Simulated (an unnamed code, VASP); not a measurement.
PbSe2 in VASP and in the unnamed code

```
Pb Se
1.0
    -3.23863    3.23863    3.90220
     3.23863   -3.23863    3.90220
     3.23863    3.23863   -3.90220
Pb Se
2 4
Cartesian
  0.0000 0.0000 5.8533
  0.0000 0.0000 1.9511
  2.3978 0.8409 0.0000
  0.8409 2.3978 3.9022
  2.3978 -0.8409 3.9022
  0.8409 4.0795 0.0000
```

The cell comes from a database or a generator and needn't be the stable form of this composition.

Alike in both runs: functional PBEsol; k mesh 6 × 6 × 6; occupations fermi-dirac, width 0.05 eV; no spin polarisation.

|  | VASP | unnamed code |
| --- | --- | --- |
| version | VASP 6.6.1 | unnamed code |
| potentials or method | VASP PAW PBE potentials, release 64 (Pb_d, Se) | unnamed-code PAW |
| plane-wave cutoff (eV) | 520 | 420 |
| valence electrons in the cell | 52 | 92 |
| task | single point | band structure |

|  | VASP | unnamed code | unnamed code less VASP |
| --- | --- | --- | --- |
| gap on the k mesh at the Fermi level (eV) | none | none | - |
| pressure (GPa) | -1.8 | -1.9 | -0.05 |
| largest component of the traceless stress (GPa) | 0.06 | 0.00 | -0.057 |
| rms of the force components (eV/Å) | 0.098 | 0.083 | -0.0151 |

Atom by atom the forces differ by 0.015 eV/Å (rms over components). A gap of «none» marks a metal or a gap that the smearing closes. The functional is the same, so the differences come from potentials, cutoffs and numerics. The two sets of potentials don't hold the same shells in valence.

Caveats: the PAW data sets were made with another functional, which shifts forces and pressure a little (VASP); spin-orbit coupling is left out, which moves the levels of the heavy elements (unnamed code); the PAW data sets come from PBE, with cores solved anew for the run's functional, which leaves a small shift of forces and pressure (unnamed code). Spin-orbit coupling is left out, which matters for the levels of Pb.

How long it took:

|  | VASP | unnamed code |
| --- | --- | --- |
| wall time | not given | 85 s |
| run on | 1 core | 1 thread |
| processor | Intel Xeon Platinum 8259CL (Skylake/Cascade Lake) | Intel Xeon at 2.3 GHz |
| launch command | `mpirun -np 1 vasp_std > vasp.out` | `dft run input.yaml --threads 1 --pin off --max-ram 3584MiB --backend cpu --events-out ev --progress --plain --runs-dir out` |

Each run was timed once on a shared host, so it is rough. A run may also have computed things that aren't shown. The unnamed code was a development build.
